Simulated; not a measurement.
Equilibrium volume of Cd by functional

```xyz
2
Lattice="2.9789 0.0000 0.0000 -1.4894 2.5798 0.0000 0.0000 0.0000 5.6177" Properties=species:S:1:pos:R:3 pbc="T T T"
Cd    0.0000    1.7199    1.4044
Cd    1.4894    0.8599    4.2132
```

The cell is COD entry 9008490, as deposited and not checked against the literature; nothing was relaxed.

All-electron LAPW, scalar-relativistic.

Sampling and basis: a Γ-centred 16×16×7 k mesh, Fermi–Dirac smearing of 0.05 eV, basis error target 1 meV/atom, no spin polarisation.

With PBE, a Birch–Murnaghan fit over five volumes gives V0 = 22.79 Å³/atom, B0 = 45.0 GPa and B0′ = 6.13. At the listed cell (21.59 Å³/atom) the functionals give these pressures:

```
functional  P (GPa)
       PBE     2.88
       LDA    -4.42
    PBEsol    -1.56
    r²SCAN     0.53
```

Task: Taking the stiffness at this cell, B = B0 + B0′P = 62.7 GPa, to hold for all functionals, estimate each one's zero-pressure volume for this shape.

Result: Murnaghan's form from the cell, V0 = V (1 − B0′P/B)^(−1/B0′), gives LDA 20.36, PBEsol 21.09, r²SCAN 21.77 Å³/atom, against 22.79 for PBE; in length, LDA -3.7 %, PBEsol -2.5 %, r²SCAN -1.5 % from PBE. Each functional's own stiffness differs, by 20 to 30 % at times, and the shifts of volume are uncertain by as much.

Cost: 8 timed runs behind this (inputs of 2 atoms) needed 22 to 33 s of wall time each (median 23 s), on one thread of AMD EPYC 7R43 (Zen 3) or Arm Neoverse V1. Launch command: `dft run input.yaml --threads 1 --pin off --max-ram 2048MiB --backend cpu --events-out ev --progress --plain --runs-dir out`. The hosts were shared with other jobs. The program was a development build.
